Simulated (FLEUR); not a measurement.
A run of FLEUR MaX-R8.1 (later development tree) is set up as follows.

File inp.xml:

```xml
<?xml version="1.0" encoding="UTF-8" standalone="no"?>
<fleurInput fleurInputVersion="0.39">
   <comment>
      NbRh                                                                                                
   </comment>
   <calculationSetup>
      <cutoffs Kmax="4.1" Gmax="12.7" GmaxXC="12.7" numbands="0"/>
      <scfLoop itmax="60" minDistance="0.00001" maxIterBroyd="15" imix="Anderson" alpha="0.05" precondParam="0.0" spinf="2.0" sdNocoIR="T"/>
      <coreElectrons ctail="T" frcor="F" kcrel="0" coretail_lmax="0"/>
      <xcFunctional name="PBEs" relativisticCorrections="F"/>
      <magnetism jspins="1"/>
      <soc l_soc="F" theta="0.0" phi="0.0" spav="F"/>
      <expertModes spex="0" secvar="F"/>
      <geometryOptimization l_f="F" forcealpha="1.0" forcemix="BFGS" epsdisp="0.00001" epsforce="0.00001"/>
      <ldaU l_linMix="F" mixParam="0.05" spinf="1.0"/>
   </calculationSetup>
   <cell>
      <bzIntegration valenceElectrons="30.0" mode="hist" fermiSmearingEnergy="0.00183747">
         <kPointListSelection listName="default-1"/>
         <!-- k-points included here -->
         <xi:include xmlns:xi="http://www.w3.org/2001/XInclude" href="kpts.xml"> </xi:include>
      </bzIntegration>
      <!-- symmetry operations included here -->
      <xi:include xmlns:xi="http://www.w3.org/2001/XInclude" href="sym.xml"> </xi:include>
      <bulkLattice scale="1.0">
         <bravaisMatrix>
            <row-1>    5.3706016461132000     0.0000000000000000     0.0000000000000000</row-1>
            <row-2>    0.0000000000000000     5.3706016461132000     0.0000000000000000</row-2>
            <row-3>    0.0000000000000000     0.0000000000000000     7.1979668086014001</row-3>
         </bravaisMatrix>
      </bulkLattice>
   </cell>
   <atomSpecies>
      <species name="Rhodium (Rh)" element="Rh" atomicNumber="45">
         <mtSphere radius="2.4" gridPoints="801" logIncrement="0.016"/>
         <atomicCutoffs lmax="10" lnonsphr="10"/>
         <electronConfig flipSpins="F">
            <coreConfig>(1s1/2) (2s1/2) (2p1/2) (2p3/2) (3s1/2) (3p1/2) (3p3/2) (3d3/2) (3d5/2)</coreConfig>
            <valenceConfig>(4s1/2) (4p1/2) (4p3/2) (5s1/2) (4d3/2) (4d5/2)</valenceConfig>
            <stateOccupation state="(5s1/2)" spinUp="0.500000" spinDown="0.500000"/>
            <stateOccupation state="(4d3/2)" spinUp="1.600000" spinDown="1.600000"/>
            <stateOccupation state="(4d5/2)" spinUp="2.400000" spinDown="2.400000"/>
         </electronConfig>
         <energyParameters s="5" p="5" d="4" f="4"/>
         <lo type="SCLO" l="0" n="4" eDeriv="0"/>
         <lo type="SCLO" l="1" n="4" eDeriv="0"/>
         <lo type="SCLO" l="1" n="4" eDeriv="1"/>
         <lo type="SCLO" l="2" n="4" eDeriv="2"/>
         <lo type="SCLO" l="3" n="4" eDeriv="2"/>
      </species>
      <species name="Niobium (Nb)" element="Nb" atomicNumber="41">
         <mtSphere radius="2.4" gridPoints="801" logIncrement="0.016"/>
         <atomicCutoffs lmax="10" lnonsphr="10"/>
         <electronConfig flipSpins="F">
            <coreConfig>(1s1/2) (2s1/2) (2p1/2) (2p3/2) (3s1/2) (3p1/2) (3p3/2) (3d3/2) (3d5/2)</coreConfig>
            <valenceConfig>(4s1/2) (4p1/2) (4p3/2) (5s1/2) (4d3/2) (4d5/2)</valenceConfig>
            <stateOccupation state="(5s1/2)" spinUp="0.500000" spinDown="0.500000"/>
            <stateOccupation state="(4d3/2)" spinUp="0.800000" spinDown="0.800000"/>
            <stateOccupation state="(4d5/2)" spinUp="1.200000" spinDown="1.200000"/>
         </electronConfig>
         <energyParameters s="5" p="5" d="4" f="4"/>
         <lo type="SCLO" l="0" n="4" eDeriv="0"/>
         <lo type="SCLO" l="1" n="4" eDeriv="0"/>
         <lo type="SCLO" l="1" n="4" eDeriv="1"/>
         <lo type="SCLO" l="2" n="4" eDeriv="2"/>
         <lo type="SCLO" l="3" n="4" eDeriv="2"/>
      </species>
   </atomSpecies>
   <atomGroups>
      <atomGroup species="Rhodium (Rh)">
         <relPos label="                   1">1.000/2.000 1.000/2.000 1.000/2.000</relPos>
         <force calculate="T" relaxXYZ="TTT"/>
      </atomGroup>
      <atomGroup species="Niobium (Nb)">
         <relPos label="                   2">.0000000000 .0000000000 .0000000000</relPos>
         <force calculate="T" relaxXYZ="TTT"/>
      </atomGroup>
   </atomGroups>
   <output dos="F" band="F" slice="F">
      <checks vchk="F" cdinf="F"/>
      <bandDOS minEnergy="-.5*Htr" maxEnergy="0.5*Htr" sigma="0.015" storeEVData="T"/>
      <vacuumDOS vacdos="F" integ="F" star="F" nstars="0" locx1="0.0" locy1="0.0" locx2="0.0" locy2="0.0" nstm="0" tworkf="0.0"/>
      <unfoldingBand unfoldBand="F" supercellX="1" supercellY="1" supercellZ="1"/>
      <plotting iplot="0" polar="F">
         <plot TwoD="T" vec1="  1.0  0.0  0.0" vec2="  0.0  1.0  0.0" vec3="  0.0  0.0  1.0" zero="  0.0  0.0  0.0" file="plot"/>
      </plotting>
      <chargeDensitySlicing numkpt="0" minEigenval="0.0" maxEigenval="0.0" nnne="0" pallst="F"/>
      <specialOutput eonly="F"/>
      <moessbauerParams electricFieldGradient="T" isomerShift="T" coreHyperfine="T" valenceHyperfine="T"/>
      <magneticCircularDichroism mcd="F" energyLo="-10.0" energyUp="0.0"/>
   </output>
  <!-- We include the file relax.xml here to enable relaxations (see documentation) -->
  <xi:include xmlns:xi="http://www.w3.org/2001/XInclude" href="relax.xml"> <xi:fallback/> </xi:include>
</fleurInput>
```

File crystal.txt:

```
NbRh
&input cartesian=F /
2.8420000000  0.0000000000  0.0000000000
0.0000000000  2.8420000000  0.0000000000
0.0000000000  0.0000000000  3.8090000000
1.8897261246
1.0 1.0 1.0

2
45 0.5000000000  0.5000000000  0.5000000000
41 0.0000000000  0.0000000000  0.0000000000

&kpt div1=9 div2=9 div3=7 gamma=T /
```

Contents of inp.xml (bands):

```
<?xml version="1.0" encoding="UTF-8" standalone="no"?>
<fleurInput fleurInputVersion="0.39">
   <comment>
      NbRh                                                                                                
   </comment>
   <calculationSetup>
      <cutoffs Kmax="4.1" Gmax="12.7" GmaxXC="12.7" numbands="0"/>
      <scfLoop itmax="60" minDistance="0.00001" maxIterBroyd="15" imix="Anderson" alpha="0.05" precondParam="0.0" spinf="2.0" sdNocoIR="T"/>
      <coreElectrons ctail="T" frcor="F" kcrel="0" coretail_lmax="0"/>
      <xcFunctional name="PBEs" relativisticCorrections="F"/>
      <magnetism jspins="1"/>
      <soc l_soc="F" theta="0.0" phi="0.0" spav="F"/>
      <expertModes spex="0" secvar="F"/>
      <geometryOptimization l_f="F" forcealpha="1.0" forcemix="BFGS" epsdisp="0.00001" epsforce="0.00001"/>
      <ldaU l_linMix="F" mixParam="0.05" spinf="1.0"/>
   </calculationSetup>
   <cell>
      <bzIntegration valenceElectrons="30.0" mode="hist" fermiSmearingEnergy="0.00183747">
         <kPointListSelection listName="path-1"/>
         <!-- k-points included here -->
         <xi:include xmlns:xi="http://www.w3.org/2001/XInclude" href="kpts.xml"> </xi:include>
      </bzIntegration>
      <!-- symmetry operations included here -->
      <xi:include xmlns:xi="http://www.w3.org/2001/XInclude" href="sym.xml"> </xi:include>
      <bulkLattice scale="1.0">
         <bravaisMatrix>
            <row-1>    5.3706016461132000     0.0000000000000000     0.0000000000000000</row-1>
            <row-2>    0.0000000000000000     5.3706016461132000     0.0000000000000000</row-2>
            <row-3>    0.0000000000000000     0.0000000000000000     7.1979668086014001</row-3>
         </bravaisMatrix>
      </bulkLattice>
   </cell>
   <atomSpecies>
      <species name="Rhodium (Rh)" element="Rh" atomicNumber="45">
         <mtSphere radius="2.4" gridPoints="801" logIncrement="0.016"/>
         <atomicCutoffs lmax="10" lnonsphr="10"/>
         <electronConfig flipSpins="F">
            <coreConfig>(1s1/2) (2s1/2) (2p1/2) (2p3/2) (3s1/2) (3p1/2) (3p3/2) (3d3/2) (3d5/2)</coreConfig>
            <valenceConfig>(4s1/2) (4p1/2) (4p3/2) (5s1/2) (4d3/2) (4d5/2)</valenceConfig>
            <stateOccupation state="(5s1/2)" spinUp="0.500000" spinDown="0.500000"/>
            <stateOccupation state="(4d3/2)" spinUp="1.600000" spinDown="1.600000"/>
            <stateOccupation state="(4d5/2)" spinUp="2.400000" spinDown="2.400000"/>
         </electronConfig>
         <energyParameters s="5" p="5" d="4" f="4"/>
         <lo type="SCLO" l="0" n="4" eDeriv="0"/>
         <lo type="SCLO" l="1" n="4" eDeriv="0"/>
         <lo type="SCLO" l="1" n="4" eDeriv="1"/>
         <lo type="SCLO" l="2" n="4" eDeriv="2"/>
         <lo type="SCLO" l="3" n="4" eDeriv="2"/>
      </species>
      <species name="Niobium (Nb)" element="Nb" atomicNumber="41">
         <mtSphere radius="2.4" gridPoints="801" logIncrement="0.016"/>
         <atomicCutoffs lmax="10" lnonsphr="10"/>
         <electronConfig flipSpins="F">
            <coreConfig>(1s1/2) (2s1/2) (2p1/2) (2p3/2) (3s1/2) (3p1/2) (3p3/2) (3d3/2) (3d5/2)</coreConfig>
            <valenceConfig>(4s1/2) (4p1/2) (4p3/2) (5s1/2) (4d3/2) (4d5/2)</valenceConfig>
            <stateOccupation state="(5s1/2)" spinUp="0.500000" spinDown="0.500000"/>
            <stateOccupation state="(4d3/2)" spinUp="0.800000" spinDown="0.800000"/>
            <stateOccupation state="(4d5/2)" spinUp="1.200000" spinDown="1.200000"/>
         </electronConfig>
         <energyParameters s="5" p="5" d="4" f="4"/>
         <lo type="SCLO" l="0" n="4" eDeriv="0"/>
         <lo type="SCLO" l="1" n="4" eDeriv="0"/>
         <lo type="SCLO" l="1" n="4" eDeriv="1"/>
         <lo type="SCLO" l="2" n="4" eDeriv="2"/>
         <lo type="SCLO" l="3" n="4" eDeriv="2"/>
      </species>
   </atomSpecies>
   <atomGroups>
      <atomGroup species="Rhodium (Rh)">
         <relPos label="                   1">1.000/2.000 1.000/2.000 1.000/2.000</relPos>
         <force calculate="T" relaxXYZ="TTT"/>
      </atomGroup>
      <atomGroup species="Niobium (Nb)">
         <relPos label="                   2">.0000000000 .0000000000 .0000000000</relPos>
         <force calculate="T" relaxXYZ="TTT"/>
      </atomGroup>
   </atomGroups>
   <output dos="F" band="T" slice="F">
      <checks vchk="F" cdinf="F"/>
      <bandDOS minEnergy="-.5*Htr" maxEnergy="0.5*Htr" sigma="0.015" storeEVData="T"/>
      <vacuumDOS vacdos="F" integ="F" star="F" nstars="0" locx1="0.0" locy1="0.0" locx2="0.0" locy2="0.0" nstm="0" tworkf="0.0"/>
      <unfoldingBand unfoldBand="F" supercellX="1" supercellY="1" supercellZ="1"/>
      <plotting iplot="0" polar="F">
         <plot TwoD="T" vec1="  1.0  0.0  0.0" vec2="  0.0  1.0  0.0" vec3="  0.0  0.0  1.0" zero="  0.0  0.0  0.0" file="plot"/>
      </plotting>
      <chargeDensitySlicing numkpt="0" minEigenval="0.0" maxEigenval="0.0" nnne="0" pallst="F"/>
      <specialOutput eonly="F"/>
      <moessbauerParams electricFieldGradient="T" isomerShift="T" coreHyperfine="T" valenceHyperfine="T"/>
      <magneticCircularDichroism mcd="F" energyLo="-10.0" energyUp="0.0"/>
   </output>
  <!-- We include the file relax.xml here to enable relaxations (see documentation) -->
  <xi:include xmlns:xi="http://www.w3.org/2001/XInclude" href="relax.xml"> <xi:fallback/> </xi:include>
</fleurInput>
```

Potentials or basis: all-electron, FLAPW.

Launch:

```sh
$ inpgen -f crystal.txt -profile fastHighL
$ # inp.xml edited to the form shown
$ fleur_MPI
$ fleur_MPI   # second run, on inp.xml (bands)
```

**Question.** What does it give for the band gap along the path?

**Answer.** None (metal or under the smearing width).

Levels at the corners of the path, in eV from the Fermi level:
```
point  band 12  band 13  band 14  band 15  band 16  band 17  band 18  band 19
    Γ    -2.25    -2.25    -0.92    -0.68     1.23     4.21     4.21     4.44
    X    -2.98    -1.80    -1.59    -1.45    -1.29     1.26     2.59     2.84
    M    -4.92     0.55     1.42     3.36     3.36     3.74     3.74     3.90
    Γ    -2.25    -2.25    -0.92    -0.68     1.23     4.21     4.21     4.44
    Z    -2.44    -1.52    -1.52    -1.47    -0.51     1.31     1.94     1.94
    R    -2.39    -2.38    -0.39     1.03     1.06     1.62     3.23     4.19
    A    -3.17    -1.93    -1.93    -1.29     0.56     2.76     6.09     8.62
    Z    -2.44    -1.52    -1.52    -1.47    -0.51     1.31     1.94     1.94
    X    -2.98    -1.80    -1.59    -1.45    -1.29     1.26     2.59     2.84
    R    -2.39    -2.38    -0.39     1.03     1.06     1.62     3.23     4.19
    M    -4.92     0.55     1.42     3.36     3.36     3.74     3.74     3.90
    A    -3.17    -1.93    -1.93    -1.29     0.56     2.76     6.09     8.62
```

Time and hardware: the PBEsol band structure behind this (2 atoms in its input) needed 51 s of wall time on one thread of Arm Neoverse V2. The command was `inpgen -f crystal.txt -profile fastHighL; fleur_MPI; fleur_MPI (bands)`. The host was shared, so the time is rough.
